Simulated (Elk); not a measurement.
## TiNb: computed DOS

```cif
data_structure
_symmetry_space_group_name_H-M 'Cmmm'
_symmetry_Int_Tables_number 65
_cell_length_a 3.2820
_cell_length_b 4.6361
_cell_length_c 4.6459
_cell_angle_alpha 90.000
_cell_angle_beta 90.000
_cell_angle_gamma 90.000
_cell_volume 70.69
loop_
_atom_site_label
_atom_site_type_symbol
_atom_site_symmetry_multiplicity
_atom_site_Wyckoff_symbol
_atom_site_fract_x
_atom_site_fract_y
_atom_site_fract_z
_atom_site_occupancy
Ti1 Ti 2 c 0.50000 0.00000 0.50000 1
Nb1 Nb 2 a 0.00000 0.00000 0.00000 1
```

The runs use the primitive cell with vectors (1.641, -2.318, 0.000), (1.641, 2.318, 0.000), (0.000, 0.000, 4.646) Å, to which the k mesh refers.

The structure is orthorhombic, space group Cmmm (No. 65). The conventional cell has a = 3.282 Å, b = 4.636 Å, c = 4.646 Å, α = 90.00°, β = 90.00°, γ = 90.00°. Ti (site symmetry mmm) has 4 Ti at 2.84 Å and 4 Nb at 2.84 Å as nearest neighbours. Nb (site symmetry mmm) has 4 Nb at 2.84 Å and 4 Ti at 2.84 Å as nearest neighbours.

The cell is the one relaxed in the Materials Project (mp-1216634), not relaxed further here; entries there can be hypothetical.

Spin polarisation is left out, and whether a magnetic state lies lower isn't shown here.

The calculation used DFT, PBE, all-electron APW+lo, Dirac cores, scalar-relativistic bands (Elk 11.2.3 with local patches).

Numerical set-up: a Γ-centred 12×12×7 k mesh, Fermi–Dirac smearing of 0.0544 eV, R·Kmax = 8 on the mean sphere radius, lmax = 10, no spin polarisation; no run of a second program bears this one out, and levels, gaps and moments can depend on Elk's basis and start.

States per eV and cell, averaged over 0.6 eV, from -6.1 to 6.4 eV, with energies (bin centres) from the Fermi level; empty bins are left out. The partial columns, the largest 3 alone, are parts inside the muffin-tin spheres by angular momentum, or the part between the spheres (interstitial), summed over atoms of an element.

```json
{"E (eV)": "-5.9", "total": "0.03", "Ti d": "0.00", "Nb d": "0.00", "interstitial": "0.02"}
{"E (eV)": "-5.3", "total": "0.12", "Ti d": "0.00", "Nb d": "0.00", "interstitial": "0.08"}
{"E (eV)": "-4.8", "total": "0.21", "Ti d": "0.00", "Nb d": "0.00", "interstitial": "0.14"}
{"E (eV)": "-4.2", "total": "0.33", "Ti d": "0.00", "Nb d": "0.01", "interstitial": "0.21"}
{"E (eV)": "-3.6", "total": "0.59", "Ti d": "0.03", "Nb d": "0.07", "interstitial": "0.35"}
{"E (eV)": "-3.0", "total": "1.60", "Ti d": "0.14", "Nb d": "0.40", "interstitial": "0.80"}
{"E (eV)": "-2.4", "total": "2.42", "Ti d": "0.33", "Nb d": "0.72", "interstitial": "1.09"}
{"E (eV)": "-1.9", "total": "2.03", "Ti d": "0.38", "Nb d": "0.62", "interstitial": "0.85"}
{"E (eV)": "-1.3", "total": "2.26", "Ti d": "0.49", "Nb d": "0.86", "interstitial": "0.79"}
{"E (eV)": "-0.7", "total": "3.47", "Ti d": "0.96", "Nb d": "1.15", "interstitial": "1.16"}
{"E (eV)": "-0.1", "total": "3.46", "Ti d": "1.17", "Nb d": "0.88", "interstitial": "1.16"}
{"E (eV)": "0.5", "total": "2.89", "Ti d": "1.23", "Nb d": "0.56", "interstitial": "0.90"}
{"E (eV)": "1.0", "total": "0.99", "Ti d": "0.39", "Nb d": "0.22", "interstitial": "0.30"}
{"E (eV)": "1.6", "total": "1.30", "Ti d": "0.66", "Nb d": "0.33", "interstitial": "0.26"}
{"E (eV)": "2.2", "total": "2.94", "Ti d": "1.67", "Nb d": "0.72", "interstitial": "0.47"}
{"E (eV)": "2.8", "total": "3.52", "Ti d": "2.13", "Nb d": "0.87", "interstitial": "0.45"}
{"E (eV)": "3.3", "total": "4.13", "Ti d": "1.98", "Nb d": "1.63", "interstitial": "0.45"}
{"E (eV)": "3.9", "total": "2.92", "Ti d": "1.02", "Nb d": "1.48", "interstitial": "0.33"}
{"E (eV)": "4.5", "total": "1.71", "Ti d": "0.60", "Nb d": "0.79", "interstitial": "0.22"}
{"E (eV)": "5.1", "total": "0.93", "Ti d": "0.28", "Nb d": "0.40", "interstitial": "0.17"}
{"E (eV)": "5.7", "total": "0.83", "Ti d": "0.22", "Nb d": "0.34", "interstitial": "0.17"}
{"E (eV)": "6.2", "total": "0.76", "Ti d": "0.19", "Nb d": "0.28", "interstitial": "0.19"}
```

(1) Which of the resolved shells contributes most within 0.3 eV of the Fermi level?

(2) Where is the centre of the filled Ti d states between -15 eV and the top of the filled states?

## Answers

(1) Ti d, with 37 % of all states there; Nb d follows with 23 %.

(2) -1.13 eV from the Fermi level.

Timing: the Elk run behind this (2 atoms in its input) needed 2.5 min of wall time on one thread (processor not recorded). Command: `OMP_NUM_THREADS=1 elk`.
